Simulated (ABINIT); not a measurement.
Here is an ABINIT 10.8.3 (patched build) calculation.

run.abi

```
ndtset 2

pp_dirpath "./"
pseudos "Au.LDA_PW-JTH.xml, In.LDA_PW-JTH.xml"

acell 3*1.0
rprim
     0.0000000000     6.1434996312     6.1434996312
     6.1434996312     0.0000000000     6.1434996312
     6.1434996312     6.1434996312     0.0000000000
ntypat 2
znucl 79 49
natom 3
typat 1 2 2
xred
     0.0000000000     0.0000000000     0.0000000000
     0.7500000000     0.7500000000     0.7500000000
     0.2500000000     0.2500000000     0.2500000000

ecut 680.284656 eV
pawecutdg 47.0

ixc 2

occopt 3
tsmear 0.05 eV

nstep 100

iomode 3
prtwf 0
prteig 0
prtebands 0
enunit 1
prtden1 1

kptopt1 1
ngkpt1 7 7 7
nshiftk1 1
shiftk1 0.0 0.0 0.0
nband1 23
tolvrs1 1.0e-9

iscf2 -2
getden2 1
nband2 27
nbdbuf2 2
tolwfr2 1.0e-12
kptopt2 -9
ndivsm2 5
prteig2 1
kptbounds2
     0.0000000000     0.0000000000     0.0000000000
     0.5000000000     0.0000000000     0.5000000000
     0.5000000000     0.2500000000     0.7500000000
     0.3750000000     0.3750000000     0.7500000000
     0.0000000000     0.0000000000     0.0000000000
     0.5000000000     0.5000000000     0.5000000000
     0.6250000000     0.2500000000     0.6250000000
     0.5000000000     0.2500000000     0.7500000000
     0.5000000000     0.5000000000     0.5000000000
     0.3750000000     0.3750000000     0.7500000000
```

Potentials or basis: JTH PAW LDA v2.0.

Command:

```console
$ abinit run.abi > log 2>&1
```

Task: Predict the band gap on the k mesh.

Result: None (metal or under the smearing width).

Task: Predict the pressure.

Result: -1.1 GPa.

Levels at the corners of the path, in eV from the Fermi level:
| point | band 15 | band 16 | band 17 | band 18 | band 19 | band 20 | band 21 | band 22 | band 23 | band 24 |
| --- | --- | --- | --- | --- | --- | --- | --- | --- | --- | --- |
| Γ | -4.76 | -4.76 | 0.13 | 3.07 | 3.07 | 3.07 | 3.75 | 3.75 | 3.75 | 4.07 |
| X | -4.95 | -4.80 | -4.26 | -1.92 | -1.92 | -0.34 | 2.43 | 8.92 | 8.92 | 9.99 |
| W | -4.94 | -4.56 | -3.94 | -3.94 | -2.15 | 3.60 | 3.60 | 5.05 | 5.82 | 8.68 |
| K | -4.90 | -4.78 | -4.34 | -3.38 | -1.16 | 1.01 | 4.41 | 6.55 | 6.73 | 7.89 |
| Γ | -4.76 | -4.76 | 0.13 | 3.07 | 3.07 | 3.07 | 3.75 | 3.75 | 3.75 | 4.07 |
| L | -4.78 | -4.78 | -4.68 | 0.85 | 0.85 | 1.65 | 2.73 | 3.63 | 3.63 | 9.08 |
| U | -4.90 | -4.78 | -4.34 | -3.38 | -1.16 | 1.01 | 4.41 | 6.55 | 6.73 | 7.89 |
| W | -4.94 | -4.56 | -3.94 | -3.94 | -2.15 | 3.60 | 3.60 | 5.05 | 5.82 | 8.68 |
| L | -4.78 | -4.78 | -4.68 | 0.85 | 0.85 | 1.65 | 2.73 | 3.63 | 3.63 | 9.08 |
| K | -4.90 | -4.78 | -4.34 | -3.38 | -1.16 | 1.01 | 4.41 | 6.55 | 6.73 | 7.89 |

Caveat: spin-orbit coupling is left out, which moves the levels of the heavy elements.

The LDA-PZ band structure behind this (3 atoms in its input) took 6.8 min (wall time) on one thread of Arm Neoverse V1. The host was shared, so the time is rough.
